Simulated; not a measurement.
CsH (Pm-3m): G0W0 against its settings

A 2-atom cell of CsH (Pm-3m) from a materials database, relaxed with r2SCAN; one-shot G0W0 without spin-orbit coupling. Spin-unpolarised throughout; all numbers are computed.

```
Cs H
1.0
     3.81307    0.00000    0.00000
     0.00000    3.81307    0.00000
     0.00000    0.00000    3.81307
Cs H
1 1
Direct
  0.00000 0.00000 0.00000
  0.50000 0.50000 0.50000
```

Gaps are read over the mesh points alone. G0W0 values are finite-basis, finite-mesh values.
```json
{"start": "r2SCAN", "potentials": "PAW", "frequency model": "contour deformation", "mesh": "4×4×4", "empty bands": "90", "screening cutoff (eV)": "80", "Kohn-Sham gap (eV)": "3.18", "G0W0 gap (eV)": "4.70", "rough cost": "6 core-seconds"}
{"start": "r2SCAN", "potentials": "PAW", "frequency model": "contour deformation", "mesh": "4×4×4", "empty bands": "208", "screening cutoff (eV)": "140", "Kohn-Sham gap (eV)": "3.18", "G0W0 gap (eV)": "4.77", "rough cost": "20 core-seconds"}
{"start": "r2SCAN", "potentials": "PAW", "frequency model": "contour deformation", "mesh": "4×4×4", "empty bands": "383", "screening cutoff (eV)": "210", "Kohn-Sham gap (eV)": "3.18", "G0W0 gap (eV)": "4.79", "rough cost": "60 core-seconds"}
{"start": "HSE06", "potentials": "PAW", "frequency model": "contour deformation", "mesh": "4×4×4", "empty bands": "208", "screening cutoff (eV)": "140", "Kohn-Sham gap (eV)": "3.62", "G0W0 gap (eV)": "5.01", "rough cost": "50 core-seconds"}
{"start": "LDA", "potentials": "PAW", "frequency model": "contour deformation", "mesh": "4×4×4", "empty bands": "208", "screening cutoff (eV)": "140", "Kohn-Sham gap (eV)": "2.30", "G0W0 gap (eV)": "4.31", "rough cost": "14 core-seconds"}
{"start": "PBE", "potentials": "PAW", "frequency model": "contour deformation", "mesh": "4×4×4", "empty bands": "208", "screening cutoff (eV)": "140", "Kohn-Sham gap (eV)": "2.68", "G0W0 gap (eV)": "4.41", "rough cost": "14 core-seconds"}
{"start": "r2SCAN", "potentials": "PAW", "frequency model": "Godby-Needs pole", "mesh": "4×4×4", "empty bands": "208", "screening cutoff (eV)": "140", "Kohn-Sham gap (eV)": "3.18", "G0W0 gap (eV)": "4.86", "rough cost": "24 core-seconds"}
{"start": "r2SCAN", "potentials": "PAW", "frequency model": "contour deformation", "mesh": "6×6×6", "empty bands": "90", "screening cutoff (eV)": "80", "Kohn-Sham gap (eV)": "3.18", "G0W0 gap (eV)": "4.71", "rough cost": "22 core-seconds"}
{"start": "r2SCAN", "potentials": "norm-conserving", "frequency model": "contour deformation", "mesh": "4×4×4", "empty bands": "208", "screening cutoff (eV)": "140", "Kohn-Sham gap (eV)": "3.18", "G0W0 gap (eV)": "4.77", "rough cost": "40 core-seconds"}
```

G0W0 moves the gap on the mesh from 3.18 eV (r2SCAN) to 4.79 eV (R to X). Renormalisation factors Z lie between 0.74 and 0.83.

Raising bands and cutoff together moves the gap by +0.07 eV (80 to 140 eV), then +0.02 eV (140 to 210 eV); the last step is small, which bounds nothing strictly. Starting from HSE06 (3.62 eV against r2SCAN's 3.18 eV) gives 5.01 eV, +0.24 eV from G0W0@r2SCAN at the same screening cutoff. Starting from LDA (2.30 eV against r2SCAN's 3.18 eV) gives 4.31 eV, -0.46 eV from G0W0@r2SCAN at the same screening cutoff. Starting from PBE (2.68 eV against r2SCAN's 3.18 eV) gives 4.41 eV, -0.36 eV from G0W0@r2SCAN at the same screening cutoff. The Godby-Needs plasmon pole differs from contour deformation by +0.09 eV. A 6×6×6 mesh in place of 4×4×4 changes the opening over r2SCAN by +0.01 eV (the gap on the mesh by +0.01 eV). Norm-conserving potentials (wave cutoff 1180 eV against 500 eV) shift the quasiparticle gap by 0.00 eV and the r2SCAN gap by 0.00 eV. r2SCAN runs take a wave cutoff of 500 eV.

Hardware for the timed runs behind this: 2 threads of AMD EPYC 9R45 (Zen 5). The hosts were shared with other jobs. The program was a development build.
